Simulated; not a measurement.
CuSiO3:

```xyz
10
Lattice="8.9581 0.0000 0.0000 0.0000 2.8603 0.0000 0.0000 0.0000 4.9182" Properties=species:S:1:pos:R:3 pbc="T T T"
Cu    0.0000    0.0000    2.4591
Cu    4.4791    0.0000    2.4591
Si    2.2395    1.4301    0.6007
Si    6.7186    1.4301    4.3175
O     6.7186    0.0000    0.2694
O     2.2395    0.0000    4.6489
O     0.8712    1.4301    1.4968
O     8.0869    1.4301    3.4214
O     3.6079    1.4301    1.4968
O     5.3503    1.4301    3.4214
```

The cell is a database's computed one.

```yaml
Program: an electronic-structure code
Task: relaxation of cell and atoms
Functional: LDA
Potentials_or_basis: built-in PAW
Cutoff: "420 eV (not typed: the program's choice for these potentials)"
k_mesh: 3 × 9 × 6
Occupations: fermi-dirac, width 0.05 eV
Spin: no spin polarisation
Hubbard_terms: Cu d U = 8 eV
```

At the start: volume 12.60 Å³/atom.

Problem. Where does the relaxation end?

Solution. It ends after 16 steps and the volume is 11.03 Å³/atom (-12.5 %); space group Pmma (No. 51, to 0.05 Å).

The path:
```tsv
step	energy change (eV)	largest force (eV/Å)	volume (Å³)
1	0.0000	0.6426	126.02
2	-0.1877	0.3096	117.50
3	-0.2482	0.0482	109.09
4	-0.2396	0.1410	113.85
5	-0.2452	0.0574	113.18
6	-0.2479	0.0556	112.98
7	-0.2515	0.0387	112.57
8	-0.2525	0.0043	112.43
9	-0.2120	0.0032	112.43
10	-0.2264	0.0175	110.60
11	-0.2267	0.0043	110.56
12	-0.2168	0.0046	110.56
13	-0.2187	0.0094	110.25
14	-0.2187	0.0358	110.25
15	-0.2186	0.0017	110.28
16	-0.2171	0.0016	110.28
```

Final structure:
```
CELL_PARAMETERS angstrom
8.33779 0.00000 0.00000
0.00000 2.84342 0.00000
0.00000 0.00000 4.65166
ATOMIC_POSITIONS crystal
Cu 0.00000 0.00000 0.50000
Cu 0.50000 0.00000 0.50000
Si 0.25000 0.50000 0.08416
Si 0.75000 0.50000 0.91584
O 0.75000 0.00000 0.09818
O 0.25000 0.00000 0.90182
O 0.08882 0.50000 0.28026
O 0.91118 0.50000 0.71974
O 0.41118 0.50000 0.28026
O 0.58882 0.50000 0.71974
```

Caveat: the plane-wave basis is chosen anew once the cell has moved, so the energies of steps on either side of that aren't comparable; the pressure holds a Pulay correction of +0.9 GPa for the finite cutoff; the run has no spin polarisation; U without spin polarisation on a metal has little footing; the PAW data sets come from PBE, with cores solved anew for the run's functional, which leaves a small shift of forces and pressure.

The LDA+U cell relaxation behind this (10 atoms in its input) needed 94 s on 4 threads of Arm Neoverse V1, with a peak memory of 0.66 GiB. Launch command: `dft run input.yaml --threads 4 --pin off --max-ram 11264MiB --backend cpu --events-out ev --progress --plain --runs-dir out`. The host was shared, and the program was a development build.
